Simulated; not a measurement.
The system is TiSi.

```
CELL_PARAMETERS angstrom
3.79895 0.00000 0.00000
0.00000 1.80670 2.13948
0.00000 -1.80670 2.13948
ATOMIC_POSITIONS crystal
Ti 0.00000 0.04484 0.04484
Si 0.50000 0.55666 0.55666
```

The cell comes from a database or a generator and needn't be the stable form of this composition.

* Program: an electronic-structure code
* Task: relaxation of cell and atoms
* Functional: RPBE
* Dispersion: D4
* Potentials or basis: built-in PAW
* Cutoff: 420 eV (not typed: the program's choice for these potentials)
* k mesh: 7 × 10 × 10
* Occupations: fermi-dirac, width 0.05 eV
* Spin: no spin polarisation

At the start: volume 14.68 Å³/atom.

Problem. How do energy, volume and symmetry change on relaxing?

Solution. It ends after 7 steps and the volume is 14.11 Å³/atom (-3.9 %); space group Cmmm (No. 65, to 0.05 Å).

Step by step:
```csv
step,energy change (eV),largest force (eV/Å),volume (Å³)
1,0.0000,0.0475,29.37
2,-0.0180,0.0417,28.11
3,-0.0195,0.0291,28.24
4,-0.0200,0.0090,28.26
5,-0.0202,0.0021,28.22
6,-0.0202,0.0002,28.23
7,-0.0199,0.0002,28.23
```

Final structure:
```xyz
2
Lattice="3.7970 0.0000 0.0000 0.0000 1.7976 2.0680 0.0000 -1.7976 2.0680" Properties=species:S:1:pos:R:3 pbc="T T T"
Ti    0.0000    0.0000    0.2098
Si    1.8985    0.0000    2.2780
```

Caveat: the plane-wave basis is chosen anew once the cell has moved, so the energies of steps on either side of that aren't comparable; pairwise dispersion overbinds metals, which lowers pressure and volume; the PAW data sets come from PBE, with cores solved anew for the run's functional, which leaves a small shift of forces and pressure.

The RPBE+D4 cell relaxation behind this (2 atoms in its input) needed 20 s (wall time) on 2 threads of Arm Neoverse V2, with a peak memory of 0.37 GiB. Command: `dft run input.yaml --threads 2 --pin off --max-ram 5632MiB --backend cpu --events-out ev --progress --plain --runs-dir out`. The host was shared with other jobs. The program was a development build.
